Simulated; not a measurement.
# Self-consistent states of GdSF (P4/nmm)

All numbers are calculated (PBE+U, U_eff = 8.0 eV (Dudarev form) on Gd f, fully localised double counting, scalar-relativistic datasets, 420 eV, PAW set soft_2, 5×5×3 mesh, Gaussian smearing of 0.05 eV) with a plane-wave PAW code.

```xyz
6
Lattice="3.8297 0.0000 0.0000 0.0000 3.8297 0.0000 0.0000 0.0000 6.8529" Properties=species:S:1:pos:R:3 pbc="T T T"
Gd    1.9149    0.0000    1.5727
Gd    0.0000    1.9149    5.2802
S     1.9149    0.0000    4.4201
S     0.0000    1.9149    2.4328
F     0.0000    0.0000    0.0000
F     1.9149    1.9149    0.0000
```

The structure is that of a cell as deposited in COD, unrelaxed.

Cell and atoms stay fixed, and the cell was started in 16 ways, of which 2 didn't converge and are left out, without spin–orbit coupling. The starts were built for 7 f electrons on Gd, a formal count that the converged states needn't keep. Starting moments of the plain starts: Gd1 7.00; Gd2 7.00 μB (atoms counted from 1).

**Question.** How many distinct unconstrained states are reached, over what range, and what is the lowest like? The starts that converged:
- ferrimagnetic site moments held at Gd1 6.93; Gd2 -2.77 μB at first, then free
- no spin polarisation
- ferromagnetic start, free, natural orbitals of the symmetric run filled by rank
- total moment held at first, then free, 7.00 μB per cell
- antiferromagnetic site moments held at Gd1 6.93; Gd2 -6.93 μB at first, then free
- total moment locked, 15.40 μB per cell (constrained)
- total moment locked at zero, no site moments, 0.00 μB per cell (constrained)
- total moment locked, 3.50 μB per cell (constrained)
- antiferromagnetic start, free
- antiferromagnetic directions held (constrained)
- ferromagnetic start, free, symmetry kept, no search
- site moments held at Gd1 7.28; Gd2 7.28 μB (constrained)
- ferromagnetic start, free, default search
- total moment locked, 7.00 μB per cell (constrained)

**Answer.** 4 distinct free states (told apart by 2 meV/atom, or by moments or gap), the highest 1599.9 meV/atom up. The lowest has a gap of 0.99 eV and a whole-number cell moment of 14 μB, as a collinear insulator must have; it came from: ferromagnetic start, free, symmetry kept, no search; ferromagnetic start, free, natural orbitals of the symmetric run filled by rank; ferromagnetic start, free, default search.

Energies count from the lowest free state found; constrained states (a lock kept on the moments, or spin off) can lie above or below free ones. A natural orbital (eigenvector of a shell's occupation matrix) is counted as filled above 0.75 (0.9 in a metal) and as partly filled from 0.35 up to that; ↑ and ↓ are the spin channels.

```csv
state,reached from,ΔE (meV/atom),gap (eV),P (GPa),cell spin moment (μB),site spin moments (μB),shell filling,Hubbard energy (eV/cell),flags
1,"ferromagnetic start, free, symmetry kept, no search; ferromagnetic start, free, natural orbitals of the symmetric run filled by rank; ferromagnetic start, free, default search",0.0,0.99,2.8,14.00,Gd 6.93; S -0.06,"Gd 7↑ 0↓, 7.02 e",0.24,–
2,"antiferromagnetic site moments held at Gd1 6.93; Gd2 -6.93 μB at first, then free; antiferromagnetic start, free",0.2,1.26,2.9,0.00,"Gd 6.93, -6.93","Gd 7↑ 0↓, 7.02 e; Gd 0↑ 7↓, 7.02 e",0.24,–
3,antiferromagnetic directions held (constrained),0.2,1.26,2.9,0.00,"Gd 6.93, -6.93","Gd 7↑ 0↓, 7.02 e; Gd 0↑ 7↓, 7.02 e",0.24,–
4,site moments held at Gd1 7.28; Gd2 7.28 μB (constrained),245.6,metal,–,14.00,Gd 7.28; S -0.34; F -0.09,"Gd 7↑ 0↓, 7.01 e",0.15,mesh too coarse for this metal
5,"total moment locked, 15.40 μB per cell (constrained)",390.9,metal,4.0,15.40,Gd 7.04; S 0.24,"Gd 7↑ 0↓, 7.02 e",0.19,–
6,"ferrimagnetic site moments held at Gd1 6.93; Gd2 -2.77 μB at first, then free",799.9,1.22,2.6,4.00,"Gd 6.93, -2.97","Gd 7↑ 0↓, 7.02 e; Gd 2↑ 5↓, 7.04 e",0.29,–
7,"total moment held at first, then free, 7.00 μB per cell",1599.9,1.10,2.4,6.00,Gd 2.97,"Gd 5↑ 2↓, 7.04 e",0.34,–
8,"total moment locked, 7.00 μB per cell (constrained)",1825.4,metal,4.5,7.00,Gd 3.17; S 0.17,"Gd 5↑ 2↓, 7.20 e",1.55,–
9,"total moment locked, 3.50 μB per cell (constrained)",2448.2,metal,4.8,3.50,Gd 2.68; S -0.52,"Gd 5↑ 2↓, 7.19 e",1.53,occupations loosely converged
10,"total moment locked at zero, no site moments, 0.00 μB per cell (constrained)",3753.3,metal,4.9,0.00,under 0.05,"Gd 2↑(+2 partly) 2↓(+2 partly), 7.48 e",3.97,occupations loosely converged
11,no spin polarisation,4057.0,metal,3.4,0.00,under 0.05,"Gd 3 filled in each spin, 7.23 e",6.96,occupations loosely converged
```

Natural occupations of the lowest free state (state 1): Gd1 spin up: 1.00 1.00 1.00 1.00 1.00 1.00 1.00; Gd1 spin down: 0.00 0.00 0.00 0.00 0.01 0.01 0.01; Gd2 spin up: 1.00 1.00 1.00 1.00 1.00 1.00 1.00; Gd2 spin down: 0.00 0.00 0.00 0.00 0.01 0.01 0.01.

State 6 lies 799.9 meV/atom higher, or 4.80 eV per cell. It has a gap of 1.22 eV and a whole-number cell moment of 4 μB, as a collinear insulator must have; natural occupations Gd1 spin up: 1.00 1.00 1.00 1.00 1.00 1.00 1.00; Gd1 spin down: 0.00 0.00 0.00 0.00 0.01 0.01 0.01; Gd2 spin up: 0.01 0.01 0.01 0.01 0.01 1.00 1.00; Gd2 spin down: 0.01 0.01 1.00 1.00 1.00 1.00 1.00. On Gd2, N↑ − N↓ is 2.98 in size in state 6 against 6.97 in state 1: with fewer parallel spins, state 6 lacks part of the exchange energy behind Hund's first rule. They differ in magnetic order (signs of the magnetic ions' moments, up to an overall flip, ++ in state 1, +− in state 6) and in their orbitals (elements of the occupation matrices differ by up to 1.00). A third run (antiferromagnetic site moments held at Gd1 6.93; Gd2 -6.93 μB at first, then free) has the order of state 6 and the orbitals of state 1 (matrices equal within 0.01); it lies 0.2 meV/atom higher than state 1, and state 6 lies 799.7 meV/atom higher than it. So of the 799.9 meV/atom the spin state and orbitals give 799.7 and the order of the moments 0.2 (within the error): the difference is almost all the shell's spin state. With J = 0 the Hubbard energy is (U/2) Σ λ(1 − λ), a penalty on fractional natural occupations. The sums Σ λ(1 − λ) over the cell's shells are 0.06 for state 1 and 0.07 for state 6, which at U/2 = 4.00 eV give 0.24 and 0.29 eV per cell. The two differ by 0.05 eV, within U times the program's tolerance on the occupations (0.007), so the Hubbard term itself makes little of the difference of 4.80 eV per cell, though U shapes both states.

State 7 lies 1599.9 meV/atom higher, or 9.60 eV per cell. It has a gap of 1.10 eV and a whole-number cell moment of 6 μB, as a collinear insulator must have; natural occupations Gd1 spin up: 0.01 0.01 1.00 1.00 1.00 1.00 1.00; Gd1 spin down: 0.01 0.01 0.01 0.01 0.01 1.00 1.00; Gd2 spin up: 0.01 0.01 1.00 1.00 1.00 1.00 1.00; Gd2 spin down: 0.01 0.01 0.01 0.01 0.01 1.00 1.00. On Gd1, N↑ − N↓ is 2.98 in size in state 7 against 6.97 in state 1: with fewer parallel spins, state 7 lacks part of the exchange energy behind Hund's first rule. Its Hubbard energy is 0.34 eV per cell, against 0.24 eV in state 1. Of the difference of 9.60 eV per cell, the Hubbard term gives 0.09 eV and all other terms 9.50 eV, so the Hubbard term itself makes little of it, though U shapes both states.

Opposed moments on the two ions of this cell turn none of the 4 nearest magnetic neighbours at 3.83 Å against each other, so an order that turns all of them can't form here.

In the lowest free state the fixed cell carries a pressure of 2.8 GPa (the cell is smaller than this level of theory would relax to) and forces up to 0.11 eV/Å; relaxing would change energies and could change the order of close states.

A still lower state can't be excluded. For metallic states the mesh is coarse, so energy differences carry some meV/atom. Without spin–orbit coupling, which is strong for such heavy shells, the order of states can differ from the real one. U is one value of a scan, not fitted to this compound, so the states needn't resemble the real material's. Where a metal has almost no states within the smearing of the Fermi level on this mesh, its moment and stress follow whole counts of k-points and would move on a finer mesh. Stress under a held lock on site moments or directions isn't converged. A gap on the mesh alone may shrink between mesh points.

Cost: 14 timed runs behind this (inputs of 6 atoms) took 4.9 to 18 s of wall time each (median 7.9 s), on 4 threads of Arm Neoverse V1. Launch command: `dft run input.yaml --threads 4 --pin off --max-ram 6144MiB --backend cpu --events-out ev --progress --plain --runs-dir out`. The hosts were shared, so the times are rough. The program was a development build.
